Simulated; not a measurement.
## SnS$_{2}$: opening a crack plane

SnS$_{2}$, P6_3mc, a = 3.669 Å, c = 11.653 Å. This isn't the usual stable structure of the compound. The program: PBE+D3(BJ), PAW, 420 eV, Γ-centred 8×8×3 mesh on 6 atoms, Gaussian smearing 0.05 eV; no spin polarisation. One cut on (001) per cell of 6 atoms is opened rigidly by x, between planes of S and S that stand 2.87 Å apart; y is the energy per area (11.655 Å², 1 eV/Å² = 16.02 J/m²).

```tsv
x (Å)	y (J/m²)
0.00	0.000
0.25	0.014
0.50	0.043
0.75	0.079
1.00	0.114
1.50	0.174
2.00	?
3.00	0.269
4.50	0.301
6.00	0.315
```

**Question.** Fit the universal binding curve y = W[1 − (1 + x/l) e^(−x/l)] to the other rows, give the peak stress, and predict the missing value.

**Answer.** Least squares gives W = 0.310 J/m² and l = 0.792 Å. The stress dy/dx peaks at x = l with W/(e l) = 1.4 GPa, for rigid faces. The last row already stands above W and still climbs, so W understates the work of separation. At x = 2.00: x/l = 2.525, y = 0.223 J/m². The run gave 0.217 J/m², so the fit is 0.006 J/m² too high, within twice the rms miss on the fitted rows (0.004 J/m²).

Cost: 12 runs of about 2 core-minutes in all, on Intel Xeon Platinum 8488C (Sapphire Rapids) (shared hosts).